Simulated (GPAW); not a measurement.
Runs of GPAW 26.7.0 on Cu2O (Cuprite). It takes space group Pn-3m (No. 224, cubic). The conventional cell has a = 4.260 Å, b = 4.260 Å, c = 4.260 Å, α = 90.00°, β = 90.00°, γ = 90.00°. Cu (site symmetry -3m) is surrounded by 2 O at 1.84 Å. Around O (site symmetry -43m) lie 4 Cu at 1.84 Å. 

| task | level | potentials or basis | cell | smearing | optimizer | fmax | max steps | convergence | gap on the mesh (eV) | pressure (GPa) | relaxed volume (Å³/atom) |
| --- | --- | --- | --- | --- | --- | --- | --- | --- | --- | --- | --- |
| relaxation of cell and atoms | revPBE+D4 | the program's PAW data sets (release 1.2.1) made for this functional, pw | relaxed | fermi-dirac 0.05 eV | LBFGS | 0.02 eV/Å | 100 | density=1e-05 forces=0.0001 | 0.52 | 0.0 | (b) |
| relaxation of cell and atoms | revPBE+D3(BJ) | the program's PAW data sets (release 1.2.1) made for this functional, pw | relaxed | fermi-dirac 0.05 eV | FIRE | 0.01 eV/Å | 40 | density=1e-05 forces=0.0001 | 0.52 | -0.1 | 13.03 |
| single point | RPBE | the program's PAW data sets (release 1.2.1) made for this functional, pw | as given | gaussian 0.02 eV | - | - | - | - | (a) | 10.2 | - |
| relaxation of cell and atoms | RPBE+D4 | the program's PAW data sets (release 1.2.1) made for this functional, pw | relaxed | fermi-dirac 0.05 eV | BFGS | 0.02 eV/Å | 60 | density=1e-05 forces=0.0001 | 0.51 | 0.0 | 13.12 |
| relaxation of cell and atoms | PBE+D4 | GPAW PAW data sets (gpaw-data 1.2.1), pw | relaxed | improved-tetrahedron-method | FIRE | 0.02 eV/Å | 40 | density=1e-05 forces=0.0001 | 0.52 | 0.2 | 13.03 |

Alike in all rows: no spin polarisation; k mesh 6 × 6 × 6; cutoff (eV) 800.

Question: Fill in the values left out.

Answer: (a) 0.55; (b) 13.05.

Caveats: with these Cu and Au data sets, volumes or pressures lay over 1.5 % or 2 GPa off other programs in two to four cells of ten; the real-space grid changes only in steps as the cell moves (some runs).

A k mesh can miss the band edges.

Wall-clock times with 6 atoms in the input: RPBE single point, 77 s; RPBE+D4 cell relaxation, 1.9 min; revPBE+D4 cell relaxation, 1.9 min; revPBE+D3(BJ) cell relaxation, 4.3 min; PBE+D4 cell relaxation, 6.5 min. They ran on one thread of Arm Neoverse V2 or Intel Xeon 6975P-C (Granite Rapids). The times give a sense of scale, and aren't a controlled comparison. The hosts were shared, so the times are rough.
